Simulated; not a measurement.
A 12-atom cell of TeO2 from a materials database: a single-point calculation in a PAW code (r2SCAN). The cell was relaxed with r2SCAN and then strained (isotropic +2.0 % on every length), with the atoms relaxed again with r2SCAN; k points keep the names of the unstrained zone.

```yaml
crystal:
  lattice:
    - [4.9413835582, 0.0, 0.0]
    - [0.0, 4.9413835582, 0.0]
    - [0.0, 0.0, 7.8580171203]
  atoms:
    - { symbol: Te, position: [0.9600522261, 0.9600522261, 0.5] }
    - { symbol: Te, position: [0.5399477739, 0.4600522261, 0.75] }
    - { symbol: Te, position: [0.4600522261, 0.5399477739, 0.25] }
    - { symbol: Te, position: [0.0399477739, 0.0399477739, 0.0] }
    - { symbol: O, position: [0.7314247594, 0.8585569364, 0.3198550596] }
    - { symbol: O, position: [0.2685752406, 0.1414430636, 0.8198550596] }
    - { symbol: O, position: [0.8585569364, 0.7314247594, 0.6801449404] }
    - { symbol: O, position: [0.3585569364, 0.7685752406, 0.0698550596] }
    - { symbol: O, position: [0.1414430636, 0.2685752406, 0.1801449404] }
    - { symbol: O, position: [0.2314247594, 0.6414430636, 0.4301449404] }
    - { symbol: O, position: [0.7685752406, 0.3585569364, 0.9301449404] }
    - { symbol: O, position: [0.6414430636, 0.2314247594, 0.5698550596] }
kpoints:
  mp_grid: { grid: [6, 6, 4] }
  band_path:
    path:
      - [0.0, 0.0, 0.0]
      - [0.0, 0.5, 0.0]
      - [0.5, 0.5, 0.0]
      - [0.0, 0.0, 0.5]
      - [0.0, 0.5, 0.5]
      - [0.5, 0.5, 0.5]
      - [0.0, 0.302083, 0.0]
      - [0.244792, 0.244792, 0.0]
    npoints: 1
hamiltonian:
  xc: r2scan
scf:
  occupations: { method: fixed }
  n_extra_bands: 7
output:
  forces: true
  stress: true
  eigenvalues: true
```

In the abridged output below, numbers in square brackets stand for lines, or ends of lines, that were taken out.
```
scf.n_extra_bands = 7 over 56 filled bands (N_el = 112.0): the run solves 63 bands
Pseudopotential: Te, paw, valence charge 16, recommended cutoff 500 eV (meta_gga)
Pseudopotential: O, paw, valence charge 6, recommended cutoff 500 eV (meta_gga)
Functional definition: r2SCAN
Crystal: 12 atoms, lattice volume = 191.871 Å³
Basis set: ecut = 500 eV, 4825 PW (Γ)
[1]
SCF 1 converged in 8 iterations: F = -32519.763471 eV  dr2 = 3.94e-9
Free energy (F): -32519.763471 eV
[2]
--- Per-component energies (eV) ---
  E_band       = -1311.683329
  E_kinetic    = 2130.928138
  E_local      = -8395.615471
  E_nonlocal   = -862.294499
  E_hartree    = 4442.431247
  E_xc         = -1043.172286
  E_vxc        = -1288.091388
  E_paw        = -20028.949738
  E_vpaw       = -1864.381648
  E_vtau       = 82.900699
  E_ewald      = -8763.982867
  E_core_change = 0.883895
--- Forces (eV/Å), atoms counted from 1 ---
  atom   1  Te      0.00219      0.00219      0.00000
  atom   2  Te    -0.00219      0.00219      0.00000
  atom   3  Te      0.00219    -0.00219      0.00000
  atom   4  Te    -0.00219    -0.00219      0.00000
  atom   5  O     -0.00413      0.00232    -0.00112
  atom   6  O       0.00413    -0.00232    -0.00112
  atom   7  O       0.00232    -0.00413      0.00112
  atom   8  O       0.00232      0.00413    -0.00112
  atom   9  O     -0.00232      0.00413      0.00112
  atom  10  O     -0.00413    -0.00232      0.00112
  atom  11  O       0.00413      0.00232      0.00112
  atom  12  O     -0.00232    -0.00413    -0.00112
--- Stress (GPa, compression-positive) ---
[3]
--- Band table (eV; the first three rows and the last of 30) ---
[4]
```

The rows of the band table are 0: (0, 0, 0) = Γ, 1: (0, 0, 1/4), 2: (0, 0, -1/2) = Z, 29: (-1/2, -1/2, -1/2) = A.

**Question.** Fill in the blanks. They hold the Fermi energy and the band table, the stress, the symmetry found.

**Answer.**
```
[1]
Symmetry: 8 space group operations
Space group: P41212 (ITA 92)
[2]
Fermi energy:    6.604344 eV
[3]
       -1.827643       0.000000       0.000000
        0.000000      -1.827643       0.000000
        0.000000       0.000000      -1.924350
  P = ⅓ Tr σ = -1.8599 GPa (-18.599 kbar)
[4]
  k-point 0: bands = […, 5.2441, 5.2441, 5.6702, 5.7063, 5.7063, 6.5144, 10.1940, 11.2247, 11.3799, 11.3799, …]
  k-point 1: bands = […, 5.4526, 5.4882, 5.6337, 5.8280, 5.9074, 6.4512, 10.3707, 11.1746, 11.3893, 11.6662, …]
  k-point 2: bands = […, 5.5543, 5.5543, 5.7619, 5.7619, 6.2497, 6.2497, 10.8368, 10.8368, 11.6984, 11.6984, …]
  k-point 29: bands = […, 5.1589, 5.1589, 5.7370, 5.7370, 5.7370, 5.7370, 11.0772, 11.0772, 11.0772, 11.0772, …]
```
Only the leading digits can be foreseen; the rest is this run's record.

With r2SCAN the valence top lies at Γ–X (0.60 of the way from Γ) and the conduction bottom at Γ–M (0.49 of the way from Γ), 3.37 eV higher; the smallest vertical gap, at Γ–M (0.49 of the way from Γ), is 3.44 eV. The mean pressure is -1.86 GPa (compression positive), so r2SCAN would shrink the cell's volume.

Wall time 5.8 s on 1 × NVIDIA H100 80GB HBM3 with 2 threads of AMD EPYC 7R13 Processor (Zen 3), on a shared host; peak host memory 1.2 GiB.

Calculated for a static, non-magnetic cell.

No spin-orbit coupling is included; it can move band edges with weight on the heavy atoms by tenths of an eV.
